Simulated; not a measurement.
# K₃NaSe₂O₈: which input changes reach the field gradients?

Cell: a structure deposited in the COD, its atoms then relaxed with PBE in this cell.

```cif
data_K3NaSe2O8
_symmetry_space_group_name_H-M 'C2/c'
_symmetry_Int_Tables_number 15
_cell_length_a 10.1620
_cell_length_b 5.8670
_cell_length_c 15.0210
_cell_angle_alpha 90.000
_cell_angle_beta 90.000
_cell_angle_gamma 90.000
loop_
_atom_site_label
_atom_site_type_symbol
_atom_site_symmetry_multiplicity
_atom_site_Wyckoff_symbol
_atom_site_fract_x
_atom_site_fract_y
_atom_site_fract_z
K1 K 8 f 0.6722 0.9740 0.9114
K5 K 4 e 0.5000 0.4444 0.7500
Na Na 4 a 0.0000 0.0000 0.5000
Se Se 8 f 0.6624 0.9815 0.6361
O13 O 8 f 0.6711 0.0508 0.7422
O17 O 8 f 0.5840 0.1898 0.5812
O21 O 8 f 0.5815 0.7381 0.6189
O25 O 8 f 0.8129 0.9589 0.5921
```

One atom of each set is listed; the run and its k-mesh use a cell of 28 atoms with edges of 5.87, 5.87, 15.02 Å.

Reference run. Level of theory: DFT, PBE, plane waves and PAW, scalar-relativistic, 420 eV cutoff, Γ-centred 4×4×2 k-points, Fermi–Dirac smearing 0.02 eV.

It gives V_zz (10²¹ V/m²) O13 17.47 (η 0.01), Se -2.22 (η 0.54), K1 -1.08 (η 0.51), among others. Each of these runs changes the input as listed (caps on SCF iterations aside):

A. scf.n_extra_bands: not typed → 4; magnetization: not typed → {spin_polarized: true}; scf.initial_density.chi_scale: not typed → 0.3
B. scf.algorithm: not typed → direct_min
C. magnetization.spin_polarized: not typed → many
D. scf.occupations.width: 0.02 → 0.1; kpoints.mp_grid.shift: not typed → [0.5, 0.5, 0.5]; scf.n_extra_bands: not typed → 8

**Question.** Which of these changes matter for the gradients?

**Answer.** 

```json
{"run": "A", "O13 V_zz (η)": "17.47 (0.01)", "Se V_zz (η)": "-2.22 (0.54)", "K1 V_zz (η)": "-1.08 (0.51)", "largest change of a gradient tensor, all atoms": "0.00", "note": "converged"}
{"run": "B", "O13 V_zz (η)": "17.47 (0.01)", "Se V_zz (η)": "-2.22 (0.54)", "K1 V_zz (η)": "-1.08 (0.51)", "largest change of a gradient tensor, all atoms": "0.00", "note": "converged"}
{"run": "C", "O13 V_zz (η)": "–", "Se V_zz (η)": "–", "K1 V_zz (η)": "–", "largest change of a gradient tensor, all atoms": "–", "note": "refused: invalid boolean (strict mode expects true/false)"}
{"run": "D", "O13 V_zz (η)": "17.47 (0.01)", "Se V_zz (η)": "-2.22 (0.54)", "K1 V_zz (η)": "-1.08 (0.51)", "largest change of a gradient tensor, all atoms": "0.00", "note": "converged"}
```

None of the runs that finished moves a gradient tensor by more than 0.01. Run C holds a value of the wrong type.

Time and hardware: 4 of the runs behind this (inputs of 28 atoms) took 10 to 52 s of wall time each, on 4 threads of Intel Xeon 6975P-C (Granite Rapids). Launch command: `dft run input.yaml --threads 4 --pin off --max-ram 8192MiB --backend cpu --events-out ev --progress --plain --runs-dir out`. The hosts were shared, and the program was a development build.
